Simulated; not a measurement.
Crystal: GdPd3.

```
Gd Pd
1.0
     4.08000    0.00000    0.00000
     0.00000    4.08000    0.00000
     0.00000    0.00000    4.08000
Gd Pd
1 3
Direct
  0.00000 0.00000 0.00000
  0.50000 0.50000 0.00000
  0.50000 0.00000 0.50000
  0.00000 0.50000 0.50000
```

- Program: an electronic-structure code
- Task: relaxation of cell and atoms
- Functional: PBEsol
- Dispersion: D3(BJ)
- Potentials or basis: built-in PAW
- Cutoff: 420 eV (not typed: the program's choice for these potentials)
- k mesh: 7 × 7 × 7
- Occupations: fermi-dirac, width 0.05 eV
- Spin: collinear spin, ferromagnetic start
- Starting moments: [7.0, 0.0, 0.0, 0.0] μB

At the start: volume 16.98 Å³/atom.

Q: Where does the relaxation end?

A: It ends after 5 steps and the volume is 16.19 Å³/atom (-4.7 %); space group Pm-3m (No. 221, to 0.05 Å); moment 7.05 μB per cell.

Step by step:
| step | energy change (eV) | largest force (eV/Å) | volume (Å³) |
| --- | --- | --- | --- |
| 1 | 0.0000 | 0.0000 | 67.92 |
| 2 | -0.0707 | 0.0000 | 65.25 |
| 3 | -0.0728 | 0.0000 | 64.71 |
| 4 | -0.0728 | 0.0000 | 64.75 |
| 5 | -0.0717 | 0.0000 | 64.75 |

Final structure:
```
Gd Pd
1.0
     4.01562    0.00000    0.00000
     0.00000    4.01562    0.00000
     0.00000    0.00000    4.01562
Gd Pd
1 3
Direct
  0.00000 0.00000 0.00000
  0.50000 0.50000 0.00000
  0.50000 0.00000 0.50000
  0.00000 0.50000 0.50000
```

Caveat: the plane-wave basis is chosen anew once the cell has moved, so the energies of steps on either side of that aren't comparable; without U or exact exchange the f levels are misplaced, which can close gaps and shift moments and volumes; the PAW data sets come from PBE, with cores solved anew for the run's functional, which leaves a small shift of forces and pressure.

The PBEsol+D3(BJ) cell relaxation behind this (4 atoms in its input) took 25 s of wall time on 2 threads of Intel Xeon Platinum 8375C (Ice Lake), with a peak memory of 0.47 GiB. The command was `dft run input.yaml --threads 2 --pin off --max-ram 5632MiB --backend cpu --events-out ev --progress --plain --runs-dir out`. The host was shared, and the program was a development build.
